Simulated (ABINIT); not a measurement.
# SiTe2: relaxation of cell and atoms with PBE

The system is SiTe2.

```
CELL_PARAMETERS angstrom
3.80047 0.00000 0.00000
-1.90024 3.29130 0.00000
0.00000 0.00000 7.07909
ATOMIC_POSITIONS crystal
Te 0.66667 0.33333 0.22659
Te 0.33333 0.66667 0.77341
Si 0.00000 0.00000 0.00000
```

The cell comes from a database or a generator and needn't be the stable form of this composition.

| Property | Result |
| --- | --- |
| Program | ABINIT 10.8.3 (patched build) |
| Task | relaxation of cell and atoms |
| Functional | PBE |
| Potentials or basis | JTH PAW PBE v2.0 |
| Cutoff | 408 eV |
| k mesh | 6 × 6 × 3 |
| Occupations | fermi-dirac, width 0.05 eV |
| Spin | no spin polarisation |
| Cell freedom (optcell) | 2 |
| Optimiser (ionmov) | 2 |
| Cutoff smearing ecutsm (Ha) | 0.5 |
| Force stop (Ha/bohr) | 2e-05 |
| Fine-grid cutoff | 816.342 eV |

| Quantity | Value |
| --- | --- |
| Relaxed volume | 30.02 Å³/atom |
| Relaxed cell | a = 3.801 Å, b = 3.801 Å, c = 7.200 Å, α = 90.00°, β = 90.00°, γ = 120.00° |
| Space group after relaxing (to 0.05 Å) | P-3m1 (No. 164) |
| Energy gained by relaxing | 2.1 meV/atom |
| Ionic steps | 15 |
| Pressure after relaxing | 0.0 GPa |
| Band gap on the k mesh | none (metal or under the smearing width) |

Step by step:
| step | energy change (eV) | largest force (eV/Å) | pressure (GPa) | volume (Å³) |
| --- | --- | --- | --- | --- |
| 1 | 0.0000 | 0.2264 | 0.78 | 88.55 |
| 2 | -0.0022 | 0.1785 | 0.58 | 88.76 |
| 3 | -0.0058 | 0.0072 | -0.08 | 89.50 |
| 4 | -0.0058 | 0.0016 | -0.09 | 89.50 |
| 5 | -0.0060 | 0.0136 | -0.05 | 89.40 |
| 6 | -0.0060 | 0.0104 | 0.00 | 89.34 |
| 7 | -0.0060 | 0.0068 | 0.02 | 89.32 |
| 8 | -0.0060 | 0.0050 | 0.03 | 89.31 |
| 9 | -0.0060 | 0.0004 | 0.04 | 89.32 |
| 10 | -0.0060 | 0.0049 | 0.06 | 89.37 |
| 11 | -0.0061 | 0.0115 | 0.08 | 89.52 |
| 12 | -0.0061 | 0.0139 | 0.07 | 89.78 |
| 13 | -0.0062 | 0.0082 | 0.04 | 90.00 |
| 14 | -0.0062 | 0.0018 | 0.01 | 90.09 |
| 15 | -0.0062 | 0.0002 | 0.00 | 90.07 |

Final structure:
```yaml
crystal:
  lattice:
    - [3.80076, 0.00000, 0.00000]
    - [-1.90038, 3.29155, 0.00000]
    - [0.00000, 0.00000, 7.19971]
  atoms:
    - { symbol: Te, position: [0.66667, 0.33333, 0.22626] }
    - { symbol: Te, position: [0.33333, 0.66667, 0.77374] }
    - { symbol: Si, position: [0.00000, 0.00000, 0.00000] }
```

Run time: 3.1 min on 1 thread of AMD EPYC 7R43 64-Core Processor (Zen 3), with other jobs on the host, peak memory 0.11 GiB.

Caveat: this functional lacks dispersion, which binds the layers, so the pressure and a relaxed spacing across them are unreliable. The run has no spin-orbit coupling, so splittings on Te are missing.
